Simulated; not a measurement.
This Zn2SeS structure is the end of a relaxation. The cell was found from a structure generator's guess, not taken from experiment.

The calculation used DFT PBE, scalar-relativistic, plane waves, PAW. Cutoff 420 eV, Γ-centred mesh, Gaussian smearing, no spin polarisation.

```
Zn Se S
1.0
     3.96954    0.00000    0.00000
    -1.98477    3.43772    0.00000
     0.00000    0.00000   10.52877
Zn Se S
2 1 1
Direct
  0.33333 0.66667 0.00920
  0.33333 0.66667 0.49304
  0.00000 0.00000 0.53679
  0.00000 0.00000 0.01517
```

Energies over the elements count from the elements' standard structures at the same level, with no fitted energy shifts.

**Question.** What space group does it have?

**Answer.** P3m1 (No. 156). Conventional cell: a = 3.970 Å, c = 10.529 Å. Zn on its first site is surrounded by 3 S at 2.29 Å; Zn on its second site has 3 Se at 2.34 Å; Se is surrounded by 3 Zn at 2.34 Å; around S lie 3 Zn at 2.29 Å.

**Question.** How far does it lie from the elements in energy?

**Answer.** −0.517 eV/atom.

**Question.** Is it a metal?

**Answer.** No, the gap on the 12×12×4 mesh is 1.59 eV.

The last run used a 12×12×4 mesh (in the run's order of axes) for its 4-atom cell and Gaussian smearing of 0.02 eV. No dispersion correction is applied, so the spacing and binding between layers, chains or molecules are poorly described. Kohn–Sham gaps at this level usually fall short of measured ones. The reference forms of S and Se are held partly by dispersion forces, which this level lacks. Symmetry constrained the relaxation, so the result can be a saddle point. Another cell of Zn2SeS relaxed alike, in P-4m2 (a Materials Project cell), lies 241 meV/atom lower, so this cell isn't the stable form at this level.

Wall time of the runs with 4 atoms in the input, where recorded: PBE single point, 4.8 s; PBE cell relaxation (4 runs), 48 s to 3.3 min each. They ran on one thread of AMD EPYC 7R43 (Zen 3). Launch command: `dft run input.yaml --threads 1 --pin off --max-ram 2560MiB --backend cpu --events-out ev --progress --plain --runs-dir out`. Each time covers all that its run computed. The hosts were shared, and the program was a development build.
